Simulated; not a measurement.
# Two runs on YHg

The cell is COD entry 1523310, as deposited and not checked against the literature; nothing was relaxed.

First run: DFT, PBE, all-electron PAW with datasets made for the crystal, scalar-relativistic.

Command: `dft run input.yaml --threads 1 --pin off --max-ram 2048MiB --backend cpu --events-out ev --progress --plain --runs-dir out` The run took about 14 s on 1 thread of a shared machine.

```yaml
crystal:
  lattice:
    - [3.682, 0.0, 0.0]
    - [0.0, 3.682, 0.0]
    - [0.0, 0.0, 3.682]
  atoms:
    - { symbol: "Y", position: [0.5, 0.5, 0.5] }
    - { symbol: Hg, position: [0.0, 0.0, 0.0] }
kpoints:
  mp_grid: { grid: [11, 11, 11] }
  band_path:
    path:
      - [0.0, 0.0, 0.0]
      - [0.0, 0.5, 0.0]
      - [0.5, 0.5, 0.0]
      - [0.0, 0.0, 0.0]
      - [0.5, 0.5, 0.5]
      - [0.0, 0.5, 0.0]
      - [0.5, 0.5, 0.5]
      - [0.5, 0.5, 0.0]
    npoints: 8
scf:
  occupations: { method: fermi_dirac, width: 0.08 }
hamiltonian:
  xc: pbe
  pseudopotentials: { kind: all_electron, datasets: crystal }
output:
  forces: true
  stress: true
  eigenvalues: true
  efg: { contact_densities: true }
```

Result: converged; pressure 2.56 GPa; 9 SCF iterations.

Spin polarisation is left out, and whether a magnetic state lies lower isn't shown here.

Spin–orbit coupling is left out, though it moves levels of the heavy atoms by tenths of an eV or more.

The input is then changed:

```diff
@@ -8,5 +8,5 @@
     - { symbol: Hg, position: [0.0, 0.0, 0.0] }
 kpoints:
-  mp_grid: { grid: [11, 11, 11] }
+  mp_grid: { grid: [14, 14, 14] }
   band_path:
     path:
@@ -23,5 +23,5 @@
   occupations: { method: fermi_dirac, width: 0.08 }
 hamiltonian:
-  xc: pbe
+  xc: revpbe
   pseudopotentials: { kind: all_electron, datasets: crystal }
 output:
@@ -30,3 +30,4 @@
   eigenvalues: true
   efg: { contact_densities: true }
+accuracy: high
```

Task: What does the second run give?

Result: It was refused before any iteration. The program says:
```
Error: hamiltonian.pseudopotentials.datasets: crystal, beside a feature not held to (accuracy, as the run sets its own cutoffs) — the datasets of this kind: all_electron run are made for its crystal, and no such run has been held to what stands beside, or a reason given rules it out; change each as told or leave it out, or set another kind (and leave the keys of all_electron out)
```
